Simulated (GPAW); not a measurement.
MnAu in GPAW: convergence with k mesh

Input of the first run (k mesh 2 × 2 × 2); the others differ in this setting and in those tied to it:

Contents of run.py:

```python
from ase.dft.bandgap import bandgap
from ase.io import read, write
from ase.units import GPa
from gpaw import GPAW, PW

atoms = read('MnAu.xyz')
atoms.set_initial_magnetic_moments([0.0, 4.0])

calc = GPAW(mode=PW(600),
            xc='LDA',
            kpts={'size': (2, 2, 2), 'gamma': True},
            occupations={'name': 'fermi-dirac', 'width': 0.05},
            nbands=26,
            convergence={'density': 1e-05, 'energy': 1e-05},
            maxiter=100,
            txt='gpaw.txt')
atoms.calc = calc
energy = atoms.get_potential_energy()
forces = atoms.get_forces()
stress = atoms.get_stress()
calc.write('gs.gpw')
write('result.traj', atoms)
print(f'Energy: {energy:.6f} eV')
print('Forces (eV/A):')
print(forces.round(4))
print('Stress (GPa):', (stress / GPa).round(3))
print('Moments:', calc.get_magnetic_moments().round(3))
print('Fermi level:', round(calc.get_fermi_level(), 4), 'eV')
print(f'Gap: {bandgap(calc)[0]:.4f} eV, direct: {bandgap(calc, direct=True)[0]:.4f} eV')
```

Contents of MnAu.xyz:

```xyz
2
Lattice="3.1887250000 0.0000000000 0.0000000000 0.0000000000 3.1887250000 0.0000000000 0.0000000000 0.0000000000 3.3098630000" Properties=species:S:1:pos:R:3 pbc="T T T"
Au     0.0000000000      0.0000000000      0.0000000000
Mn     1.5943625000      1.5943625000      1.6549315000
```

Potentials or basis: the program's PAW data sets (release 1.2.1) made for this functional, pw.

Command:

```bash
$ OMP_NUM_THREADS=1 python run.py
```

The cell comes from a database or a generator and needn't be the stable form of this composition.

Hardware: 1 thread of Arm Neoverse V1, on a shared host.

```csv
k mesh,"energy less the tightest run, at zero smearing (meV/atom)",pressure (GPa),largest site moment (μB),SCF cycles,CPU time (s),peak memory (GiB)
2 × 2 × 2,628.72,2.62,4.05,15,9.8,0.15
3 × 3 × 3,77.93,-15.64,3.26,13,8.5,0.15
4 × 4 × 4,-44.49,-11.88,3.82,13,20,0.16
5 × 5 × 5,20.21,-13.47,3.57,13,21,0.16
6 × 6 × 6,1.34,-12.61,3.66,12,40,0.19
8 × 8 × 7,-2.21,-12.24,3.70,12,58,0.21
9 × 9 × 9,1.82,-11.93,3.73,12,77,0.23
11 × 11 × 11,0.00,-12.04,3.72,13,130,0.29
```

Against the tightest run, the largest site moment stays within 0.02 μB from 8 × 8 × 7 on. Not settled before the last step: the energy (to 1 meV/atom), the pressure (to 0.1 GPa). Meshes of other sizes hit other points, so gaps and Fermi surfaces needn't settle smoothly. The tightest run that finished is the yardstick and may itself not be fully converged.

Caveat, for the tightest run too: with these Cu and Au data sets, volumes or pressures lay over 1.5 % or 2 GPa off other programs in two to four cells of ten. Spin-orbit coupling is left out, which matters for the levels of Au.
